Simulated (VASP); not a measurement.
A run of VASP 6.6.1:

Contents of INCAR:

```
PREC = Accurate
ENCUT = 520
EDIFF = 1E-7
ISMEAR = -1
SIGMA = 0.05
LREAL = False
LASPH = True
NELM = 100
ALGO = Normal
ISIF = 2
LWAVE = False
LCHARG = True
GGA = PE
LELF = True
LVHAR = True
NBANDS = 25
```

The input KPOINTS:

```
Automatic mesh
0
Gamma
  8 8 8
```

The input POSCAR:

```
C3N4
1.0
    3.4567650000      0.0000000000      0.0000000000
    0.0000000000      3.4567650000      0.0000000000
    0.0000000000      0.0000000000      3.4567650000
N C
4 3
Direct
    0.7453560000      0.2309270000      0.2370910000
    0.2341270000      0.7568740000      0.2488100000
    0.7413730000      0.7447590000      0.7648460000
    0.2508060000      0.2607350000      0.7521970000
   -0.0006850000      0.4882400000     -0.0038380000
    0.5016500000     -0.0078600000     -0.0013670000
    0.0043060000     -0.0005100000      0.5044980000
```

Potentials or basis: VASP PAW PBE potentials, release 64 (N, C).

Launch:

```sh
$ cat potpaw_PBE.64/N/POTCAR potpaw_PBE.64/C/POTCAR > POTCAR
$ mpirun -np 1 vasp_std > vasp.out
```

Hardware: 1 thread of AMD EPYC 9R45 96-Core Processor (Zen 5), with other jobs on the host.

Q: How long does it take, and how much memory?

A: Wall time 2.6 min on 1 thread of AMD EPYC 9R45 96-Core Processor (Zen 5), with other jobs on the host, peak memory 0.27 GiB. Counts: scf iterations 14, k points 260.
